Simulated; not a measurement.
The system is In2Au.

```
Au In
1.0
     0.00000    3.25100    3.25100
     3.25100    0.00000    3.25100
     3.25100    3.25100    0.00000
Au In
1 2
Direct
  0.00000 0.00000 0.00000
  0.75000 0.75000 0.75000
  0.25000 0.25000 0.25000
```

| Quantity | Value |
| --- | --- |
| Program | unnamed code |
| Task | relaxation of cell and atoms |
| Functional | PBEsol |
| Potentials or basis | built-in PAW |
| Cutoff | 420 eV (not typed: the program's choice for these potentials) |
| k mesh | 7 × 7 × 7 |
| Occupations | fermi-dirac, width 0.05 eV |
| Spin | no spin polarisation |

At the start: volume 22.91 Å³/atom.

Problem. Where does the relaxation end?

Solution. It ends after 4 steps and the volume is 23.46 Å³/atom (+2.4 %); space group Fm-3m (No. 225, to 0.05 Å).

The path:
| step | energy change (eV) | largest force (eV/Å) | volume (Å³) |
| --- | --- | --- | --- |
| 1 | 0.0000 | 0.0000 | 68.72 |
| 2 | -0.0046 | 0.0000 | 71.23 |
| 3 | -0.0069 | 0.0000 | 70.38 |
| 4 | -0.0074 | 0.0000 | 70.38 |

Final structure:
```
Au In
1.0
     0.00000    3.27691    3.27691
     3.27691    0.00000    3.27691
     3.27691    3.27691    0.00000
Au In
1 2
Direct
  0.00000 0.00000 0.00000
  0.75000 0.75000 0.75000
  0.25000 0.25000 0.25000
```

Caveat: the plane-wave basis is chosen anew once the cell has moved, so the energies of steps on either side of that aren't comparable; the PAW data sets come from PBE, with cores solved anew for the run's functional, which leaves a small shift of forces and pressure.

Run time: the PBEsol cell relaxation behind this (3 atoms in its input) needed 3.1 s of wall time on 2 threads of Intel Xeon 6975P-C (Granite Rapids), with a peak memory of 0.44 GiB. Command: `dft run input.yaml --threads 2 --pin off --max-ram 5632MiB --backend cpu --events-out ev --progress --plain --runs-dir out`. The host was shared with other jobs. The program was a development build.
